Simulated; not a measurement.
# VOF₃: ¹⁷O NMR of the central transition

Cell: a Materials Project structure (computed, not necessarily an observed phase), taken as it stands.

Space group P2_1/c (No. 14); a = 5.2979, b = 7.9012, c = 9.0932 Å, β = 110.01°.

| site | Wyckoff | site symmetry | x | y | z |
| --- | --- | --- | --- | --- | --- |
| V | 4e | 1 | 0.8636 | 0.6756 | 0.4519 |
| O | 4e | 1 | 0.9312 | 0.9400 | 0.1108 |
| F9 | 4e | 1 | 0.8511 | 0.2700 | 0.0707 |
| F11 | 4e | 1 | 0.7125 | 0.8571 | 0.4939 |
| F12 | 4e | 1 | 0.5923 | 0.5947 | 0.2957 |

One atom of each set is listed.

All values are calculated (DFT, PBE, plane waves and PAW, scalar-relativistic, 420 eV cutoff, Γ-centred 5×3×3 k-points, Fermi–Dirac smearing 0.02 eV), not measured.

¹⁷O has I = 5/2 and Q = -25.58 mb (Pyykkö 2018); at 18.8 T its Larmor frequency is ν₀ = 108.6 MHz. Only the quadrupole interaction is simulated: positions count from each site's isotropic chemical shift, and J coupling is left out, as are shift anisotropy and dipolar coupling, which fast spinning averages.

(1) What does the ¹⁷O spectrum (fast magic-angle spinning) show for each site?

Results:

(1) 

```csv
site,first shell,C_Q (MHz),η,P_Q (MHz),δ_QIS (ppm),breadth (kHz)
O,1 V at 1.64 Å; also 1 V at 2.32 Å,-1.29,0.98,1.49,-1.13,0.269
```

δ_QIS = −(ν_Q²/30ν₀²)[I(I+1) − 3/4](1 + η²/3) × 10⁶ ppm with ν_Q = 3|C_Q|/[2I(2I−1)]; it falls as 1/B₀² in ppm, and the breadth as 1/B₀ in kHz.

The largest force is 1.2 eV/Å, so the atoms aren't at the calculated equilibrium and relaxing them would move these values.

Run time: the run behind this (20 atoms in its input) took 63 s (wall time) on one thread of Arm Neoverse V1. The command was `dft run input.yaml --threads 1 --pin off --max-ram 2560MiB --backend cpu --events-out ev --progress --plain --runs-dir out`. The host was shared, so the time is rough. The program was a development build.
